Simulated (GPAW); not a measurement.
Set up this calculation in GPAW 26.7.0, as an ASE script.

```
Task                : relaxation of cell and atoms
Functional          : PBE
Dispersion          : D3(BJ)
Potentials or basis : GPAW PAW data sets (gpaw-data 1.2.1)
Cutoff              : 800 eV
Basis               : pw
k mesh              : 7 × 7 × 4
Occupations         : fermi-dirac, width 0.05 eV
Spin                : no spin polarisation
Maxiter             : 150
Optimizer           : LBFGS
Fmax                : 0.02 eV/Å
Max steps           : 100
```

The structure of SiC (Moissanite) lies in POSCAR:

```
SiC
1.0
    3.0760000000      0.0000000000      0.0000000000
   -1.5380000000      2.6638941420      0.0000000000
    0.0000000000      0.0000000000      5.0480000000
Si C
2 2
Direct
    0.6666666667      0.3333333333      0.5000000000
    0.3333333333      0.6666666667      0.0000000000
    0.6666666667      0.3333333333      0.8850000000
    0.3333333333      0.6666666667      0.3850000000
```

These files were run (other wordings do the same):

run.py

```python
from ase.calculators.mixing import SumCalculator
from ase.filters import FrechetCellFilter
from ase.io import read, write
from ase.optimize import LBFGS
from dftd3.ase import DFTD3
from gpaw import GPAW, PW

atoms = read('POSCAR')

calc = GPAW(mode=PW(800),
            xc='PBE',
            kpts={'size': (7, 7, 4), 'gamma': True},
            occupations={'name': 'fermi-dirac', 'width': 0.05},
            nbands=18,
            convergence={'density': 1e-05, 'energy': 1e-05},
            maxiter=150,
            txt='gpaw.txt')
atoms.calc = SumCalculator([calc, DFTD3(method='pbe', damping='d3bj')])
opt = LBFGS(FrechetCellFilter(atoms), trajectory='relax.traj', logfile='-')
done = opt.run(fmax=0.02, steps=100)
calc.write('gs.gpw')
write('result.traj', atoms)
print('Converged:', done)
print('Cell:', atoms.cell.cellpar().round(4))
print('Volume:', round(atoms.get_volume(), 4))
print(atoms.get_scaled_positions().round(5))
```

Potentials or basis: GPAW PAW data sets (gpaw-data 1.2.1), pw.

Command:

```bash
$ OMP_NUM_THREADS=1 python run.py
```

Results of the run:

```json
{"Energy gained by relaxing": "9.2 meV/atom", "Ionic steps": "6", "Pressure after relaxing": "0.0 GPa", "Largest force after relaxing": "0.006 eV/Å", "Band gap on the k mesh": "2.58 eV, indirect (least direct gap 4.02 eV)", "Dispersion energy per atom": "-0.301 eV"}
```

Caveat: the real-space grid changes only in steps as the cell moves; an odd mesh through Γ misses points on the zone boundary, where band edges often lie.

Run time: 2.5 min on 1 thread of Arm Neoverse N1, with other jobs on the host, peak memory 0.26 GiB.
